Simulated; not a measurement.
LaCu2, DFT, LDA, all-electron PAW with datasets made for the crystal, scalar-relativistic, run on 1 thread of Intel(R) Xeon(R) Platinum 8488C (Sapphire Rapids) on a shared host.

The cell comes from COD entry 2310318, which wasn't checked; take it as a given geometry. The listed cell was then made from it by scaling, straining or moving an atom.

Command: `dft run input.yaml --threads 1 --pin off --max-ram 4096MiB --backend cpu --events-out ev --progress --plain --runs-dir out`

```yaml
crystal:
  lattice:
    - [4.3460015567, 0.0434600156, 0.0434600156]
    - [-2.1353633009, 3.7420177452, 0.0159074698]
    - [0.03807, 0.03807, 3.807]
  atoms:
    - { symbol: La, position: [0.0, 0.0, 0.0] }
    - { symbol: Cu, position: [0.3333333333, 0.6666666667, 0.5] }
    - { symbol: Cu, position: [0.6666666667, 0.3333333333, 0.5] }
kpoints:
  mp_grid: { grid: [11, 11, 11] }
scf:
  occupations: { method: fermi_dirac, width: 0.05 }
hamiltonian:
  xc: lda
  pseudopotentials: { kind: all_electron, datasets: crystal }
output:
  forces: true
  stress: true
  eigenvalues: true
  efg: { contact_densities: true }
```

Question: How large is the problem that the program sets up?

Answer: 666 irreducible k-points, 729 plane waves at Γ, 30 bands.

Question: About how long does it take, and how much memory does it use?

Answer: 3.4 min of wall time for 12 SCF iterations, with a peak of 2.9 GiB. Times on shared machines scatter by tens of per cent.

Question: And the same cell and mesh by PAW with the default files, asked for forces, stress, eigenvalues, efg, on the same hardware?

Answer: 41 s, peak memory 1.2 GiB.
